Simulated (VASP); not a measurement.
# IrO2 (Pa-3) in VASP: a series of runs

Runs on IrO2. Level: PBEsol. Tasks: atomic charges, electron localisation function.

Program: VASP 6.6.1. These are calculated values, not measurements. Logs are shortened: lines on timing, memory, paths and dates and some standing lists are left out, and cuts for length are marked.

**1. Starting point**

Symmetry: Pa-3, No. 205, cubic system. Conventional cell: a = 4.903 Å, b = 4.903 Å, c = 4.903 Å, α = 90.00°, β = 90.00°, γ = 90.00°. Ir (site symmetry -3) has 6 O at 2.01 Å as nearest neighbours. O (site symmetry 3) has 3 Ir at 2.01 Å as nearest neighbours.

Measurements of this composition are mostly on another form, of space group No. 136.

**2. Atomic charges, PBEsol**

INCAR reads:

```
SYSTEM = IrO2
ALGO = Normal
EDIFF = 1E-6
ENCUT = 520
GGA = PS
ISIF = 2
ISMEAR = 0
LASPH = .True.
LCHARG = .False.
LORBIT = 11
LREAL = .False.
LWAVE = .False.
NELM = 100
PREC = Accurate
SIGMA = 0.02
```

KPOINTS reads:

```
k-points
0
Gamma
  5 5 5
  0 0 0
```

POSCAR reads:

```
IrO2
1.0
    4.9033745779      0.0000000000      0.0000000000
    0.0000000000      4.9033745779      0.0000000000
    0.0000000000      0.0000000000      4.9033745779
Ir O
4 8
Direct
    0.0000000000      0.0000000000      0.0000000000
    0.0000000000      0.5000000000      0.5000000000
    0.5000000000      0.0000000000      0.5000000000
    0.5000000000      0.5000000000      0.0000000000
    0.3498653600      0.3498653600      0.3498653600
    0.6501346400      0.8498653600      0.1501346400
    0.1501346400      0.6501346400      0.8498653600
    0.8498653600      0.1501346400      0.6501346400
    0.6501346400      0.6501346400      0.6501346400
    0.3498653600      0.1501346400      0.8498653600
    0.8498653600      0.3498653600      0.1501346400
    0.1501346400      0.8498653600      0.3498653600
```

Potentials or basis: VASP PAW PBE potentials, release 64 (Ir, O).

Launch:

```
$ cat potpaw_PBE.64/Ir/POTCAR potpaw_PBE.64/O/POTCAR > POTCAR
$ mpirun -np 1 vasp_std > vasp.out
```

OUTCAR:

```text
SYSTEM = IrO2
   EDIFF = 1E-6
   ENCUT = 520
   GGA = PS
   ISIF = 2
   ISMEAR = 0
   LASPH = .True.
   LORBIT = 11
   LREAL = .False.
   NELM = 100
   PREC = Accurate

 ion  position               nearest neighbor table
   1  0.000  0.000  0.000-   6 2.01   7 2.01   8 2.01  10 2.01  11 2.01  12 2.01
   2  0.000  0.500  0.500-   5 2.01   7 2.01   8 2.01   9 2.01  11 2.01  12 2.01
   3  0.500  0.000  0.500-   5 2.01   6 2.01   8 2.01   9 2.01  10 2.01  12 2.01
   4  0.500  0.500  0.000-   5 2.01   6 2.01   7 2.01   9 2.01  10 2.01  11 2.01
   5  0.350  0.350  0.350-   2 2.01   3 2.01   4 2.01
   6  0.650  0.850  0.150-   1 2.01   3 2.01   4 2.01
   7  0.150  0.650  0.850-   1 2.01   2 2.01   4 2.01
   8  0.850  0.150  0.650-   1 2.01   2 2.01   3 2.01
   9  0.650  0.650  0.650-   2 2.01   3 2.01   4 2.01
  10  0.350  0.150  0.850-   1 2.01   3 2.01   4 2.01
  11  0.850  0.350  0.150-   1 2.01   2 2.01   4 2.01
  12  0.150  0.850  0.350-   1 2.01   2 2.01   3 2.01

  LATTYP: Found a simple cubic cell.
 ALAT       =     4.9033745779

  Lattice vectors:

 A1 = (   4.9033745779,   0.0000000000,   0.0000000000)
 A2 = (   0.0000000000,   4.9033745779,   0.0000000000)
 A3 = (   0.0000000000,   0.0000000000,   4.9033745779)

Analysis of symmetry for initial positions (statically):
=====================================================================
 Subroutine PRICEL returns:
 Original cell was already a primitive cell.

 Routine SETGRP: Setting up the symmetry group for a
 simple cubic supercell.

 Subroutine GETGRP returns: Found 24 space group operations
 (whereof  6 operations were pure point group operations)
 out of a pool of 48 trial point group operations.

The static configuration has the point symmetry S_6 .
 The point group associated with its full space group is T_h .

Analysis of symmetry for dynamics (positions and initial velocities):
=====================================================================
 Subroutine PRICEL returns:
 Original cell was already a primitive cell.

 Routine SETGRP: Setting up the symmetry group for a
 simple cubic supercell.

 Subroutine GETGRP returns: Found 24 space group operations
 (whereof  6 operations were pure point group operations)
 out of a pool of 48 trial point group operations.

The dynamic configuration has the point symmetry S_6 .
 The point group associated with its full space group is T_h .

 Subroutine INISYM returns: Found 24 space group operations
[... 129 lines left out ...]
   LHFCALC =     F    Hartree Fock is set to
   AEXX    =    0.0000 exact exchange contribution
   IVDW    =     0    specifies the selected vdW correction
   LEPSILON=     F    determine dielectric tensor
   LRPA    =     F    only Hartree local field effects (RPA)
 non-spin polarized calculation
 Gauss-broadening in eV      SIGMA  =   0.02
  energy-cutoff  :      520.00
  volume of cell :      117.89
 maximum number of plane-waves:      3191
   NGX = 19   NGY = 19   NGZ = 19

 number of electron      83.9999971 magnetization

 Free energy of the ion-electron system (eV)
  ---------------------------------------------------
  ext. energy  EPLUGINS =         0.00000000
  ---------------------------------------------------
  free energy    TOTEN  =       -90.24287800 eV

  energy without entropy =      -90.24069822  energy(sigma->0) =      -90.24178811

 E-fermi :   6.9821     XC(G=0): -12.9603

 val. band max:        6.9638359619   @ k =  -0.2000   0.4000   0.0000
 cond. band min:       6.9959999773   @ k =   0.4000   0.4000   0.2000
 fundamental gap:      0.0321640155
 Fermi energy:         6.9821192737

 k-point     1 :       0.0000    0.0000    0.0000
  band No.  band energies     occupation
      1     -14.3044      2.00000
      2     -12.8169      2.00000
      3     -12.8169      2.00000
      4     -12.8169      2.00000
      5     -12.0615      2.00000
      6     -12.0615      2.00000
[... 572 lines left out ...]
     49      10.9857      0.00000
     50      10.9937      0.00000

------------------------ aborting loop because EDIFF is reached ----------------------------------------

  FORCE on cell =-STRESS in cart. coord.  units (eV):
  Direction    XX          YY          ZZ          XY          YZ          ZX
  --------------------------------------------------------------------------------------
  -------------------------------------------------------------------------------------
  Total       -3.9747668     -3.9747668     -3.9747668     -0.0000000     -0.0000000      0.0000000
  in kB      -54.0178163    -54.0178163    -54.0178163     -0.0000000     -0.0000000      0.0000000
  external PRESSURE =     -54.0178163 kB  Pullay stress =       0.0000000 kB

 VOLUME and BASIS-vectors are now :
 -----------------------------------------------------------------------------
  energy-cutoff  :      520.00
  volume of cell :      117.89
      direct lattice vectors                 reciprocal lattice vectors
     4.903374578  0.000000000  0.000000000     0.203941181  0.000000000  0.000000000
     0.000000000  4.903374578  0.000000000     0.000000000  0.203941181  0.000000000
     0.000000000  0.000000000  4.903374578     0.000000000  0.000000000  0.203941181

 POSITION                                       TOTAL-FORCE (eV/Angst)
 -----------------------------------------------------------------------------------
      0.00000      0.00000      0.00000         0.000000     -0.000000      0.000000
      0.00000      2.45169      2.45169         0.000000     -0.000000      0.000000
      2.45169      0.00000      2.45169         0.000000     -0.000000      0.000000
      2.45169      2.45169      0.00000         0.000000     -0.000000      0.000000
      1.71552      1.71552      1.71552        -0.028081     -0.028081     -0.028081
      3.18785      4.16721      0.73617         0.028081     -0.028081      0.028081
      0.73617      3.18785      4.16721         0.028081      0.028081     -0.028081
      4.16721      0.73617      3.18785        -0.028081      0.028081      0.028081
      3.18785      3.18785      3.18785         0.028081      0.028081      0.028081
      1.71552      0.73617      4.16721        -0.028081      0.028081     -0.028081
      4.16721      1.71552      0.73617        -0.028081     -0.028081      0.028081
      0.73617      4.16721      1.71552         0.028081     -0.028081     -0.028081
 -----------------------------------------------------------------------------------
    total drift:                                0.000000      0.000000      0.000000

  FREE ENERGIE OF THE ION-ELECTRON SYSTEM (eV)
  ---------------------------------------------------
  free  energy   TOTEN  =       -90.2428780011 eV

  energy  without entropy=      -90.2406982245  energy(sigma->0) =      -90.24178811

 total charge

# of ion       s       p       d       tot
------------------------------------------
    1        0.599   0.789   6.862   8.251
    2        0.599   0.789   6.862   8.251
    3        0.599   0.789   6.862   8.251
    4        0.599   0.789   6.862   8.251
    5        1.554   3.412   0.000   4.966
    6        1.554   3.412   0.000   4.966
    7        1.554   3.412   0.000   4.966
    8        1.554   3.412   0.000   4.966
    9        1.554   3.412   0.000   4.966
   10        1.554   3.412   0.000   4.966
   11        1.554   3.412   0.000   4.966
   12        1.554   3.412   0.000   4.966
--------------------------------------------------
tot         14.830  30.452  27.449  72.731
```

OSZICAR:

```text
N       E                     dE             d eps       ncg     rms          rms(c)
DAV:   1     0.102904119816E+04    0.10290E+04   -0.41893E+04  1100   0.170E+03
DAV:   2     0.325737153668E+02   -0.99647E+03   -0.96511E+03  1114   0.504E+02
DAV:   3    -0.979179592818E+02   -0.13049E+03   -0.12488E+03  1564   0.181E+02
DAV:   4    -0.105059470721E+03   -0.71415E+01   -0.70459E+01  1402   0.420E+01
DAV:   5    -0.105295068792E+03   -0.23560E+00   -0.23526E+00  1464   0.747E+00    0.631E+01
DAV:   6    -0.923754242970E+02    0.12920E+02   -0.96360E+01  1556   0.627E+01    0.297E+01
DAV:   7    -0.906188394420E+02    0.17566E+01   -0.16525E+01  1584   0.357E+01    0.197E+01
DAV:   8    -0.902578763003E+02    0.36096E+00   -0.20398E+00  1642   0.118E+01    0.139E+00
DAV:   9    -0.902502126486E+02    0.76637E-02   -0.11029E-01  1382   0.209E+00    0.100E+00
DAV:  10    -0.902436219844E+02    0.65907E-02   -0.20989E-02  1364   0.123E+00    0.600E-01
DAV:  11    -0.902428849690E+02    0.73702E-03   -0.41255E-03  1350   0.324E-01    0.824E-02
DAV:  12    -0.902428997405E+02   -0.14772E-04   -0.48640E-04  1624   0.150E-01    0.387E-02
DAV:  13    -0.902428783080E+02    0.21433E-04   -0.61830E-05  1604   0.687E-02    0.155E-02
DAV:  14    -0.902428780011E+02    0.30686E-06   -0.76922E-06  1304   0.149E-02
   1 F= -.90242878E+02 E0= -.90241788E+02  d E =-.217978E-02
```

It took 30 s on 1 thread of Intel Xeon 6975P-C (Granite Rapids), shared host; peak memory 0.22 GiB.

Results:

| Quantity | Value |
| --- | --- |
| Free energy | -90.2429 eV |
| Pressure | -5.4 GPa |
| Largest force | 0.049 eV/Å |
| Band gap on the k mesh | none (metal or under the smearing width) |
| Valence electrons inside the program's atomic spheres | Ir 8.25; O 4.97 |

Forces on the atoms (eV/Å):
```
Ir   0.000  0.000  0.000
Ir   0.000  0.000  0.000
Ir   0.000  0.000  0.000
Ir   0.000  0.000  0.000
O   -0.028 -0.028 -0.028
O    0.028 -0.028  0.028
O    0.028  0.028 -0.028
O   -0.028  0.028  0.028
O    0.028  0.028  0.028
O   -0.028  0.028 -0.028
O   -0.028 -0.028  0.028
O    0.028 -0.028 -0.028
```

Caveat: the PAW data sets were made with another functional, which shifts forces and pressure a little.

**3. Electron localisation function, PBEsol**

INCAR reads:

```
SYSTEM = IrO2
PREC = Accurate
ENCUT = 520
EDIFF = 1E-6
ISMEAR = 0
SIGMA = 0.02
LREAL = .FALSE.
LASPH = .TRUE.
NELM = 60
ALGO = Normal
ISIF = 2
LWAVE = .FALSE.
LCHARG = .TRUE.
GGA = PS
LELF = .TRUE.
```

KPOINTS reads:

```
Automatic mesh
0
G
  5 5 5
  0 0 0
```

POSCAR is that of step 2.

Potentials or basis: VASP PAW PBE potentials, release 64 (Ir, O).

Launch:

```
$ cat potpaw_PBE.64/Ir/POTCAR potpaw_PBE.64/O/POTCAR > POTCAR
$ mpirun -np 1 vasp_std > vasp.out
```

Run time: 30 s. Hardware: 1 thread of Intel Xeon 6975P-C (Granite Rapids), shared host; peak memory 0.22 GiB.

Results (log left out):

- Free energy: -90.2429 eV
- Pressure: -5.4 GPa
- Largest force: 0.049 eV/Å
- Band gap on the k mesh: none (metal or under the smearing width)

Forces in eV/Å, atoms in the order of the input:
```
Ir   0.000  0.000  0.000
Ir   0.000  0.000  0.000
Ir   0.000  0.000  0.000
Ir   0.000  0.000  0.000
O   -0.028 -0.028 -0.028
O    0.028 -0.028  0.028
O    0.028  0.028 -0.028
O   -0.028  0.028  0.028
O    0.028  0.028  0.028
O   -0.028  0.028 -0.028
O   -0.028 -0.028  0.028
O    0.028 -0.028 -0.028
```

Levels at points of the mesh, in eV from the Fermi level:
| k point | band 38 | band 39 | band 40 | band 41 | band 42 | band 43 | band 44 | band 45 | band 46 | band 47 |
| --- | --- | --- | --- | --- | --- | --- | --- | --- | --- | --- |
| (0.00, 0.00, 0.00) | -1.94 | -1.94 | -1.94 | -1.29 | 0.09 | 0.09 | 0.09 | 1.09 | 1.09 | 1.09 |

Caveat: the PAW data sets were made with another functional, which shifts forces and pressure a little.

**4. The reference run**

An earlier run on the cell as given: functional PBE; potentials or basis VASP PAW PBE potentials, release 64 (Ir, O); cutoff 520 eV; k mesh 6 × 6 × 6; occupations fermi-dirac, width 0.05 eV; no spin polarisation.

- Pressure: 5.3 GPa
- Largest force: 0.006 eV/Å
- Band gap on the k mesh: none (metal or under the smearing width)

**5. Overview**

| task | level | k mesh | smearing | gap on the mesh (eV) | pressure (GPa) | largest force (eV/Å) |
| --- | --- | --- | --- | --- | --- | --- |
| atomic charges | PBEsol | 5 × 5 × 5 | gaussian 0.02 eV | none | -5.4 | 0.05 |
| electron localisation function | PBEsol | 5 × 5 × 5 | gaussian 0.02 eV | none | -5.4 | 0.05 |
| single point | PBE | 6 × 6 × 6 | fermi-dirac 0.05 eV | none | 5.3 | 0.01 |

Alike in all rows: potentials or basis VASP PAW PBE potentials, release 64 (Ir, O); no spin polarisation; cell as given; cutoff (eV) 520.

Every run on the cell as given and a fine mesh finds a metal. The pressure there spans -5.4 GPa (PBEsol) to 5.3 GPa (PBE); a positive pressure means that this level wants a larger cell, a negative one a smaller.

Caveats: the PAW data sets were made with another functional, which shifts forces and pressure a little (some runs).

Absolute energies hang on the potentials; compare differences alone.
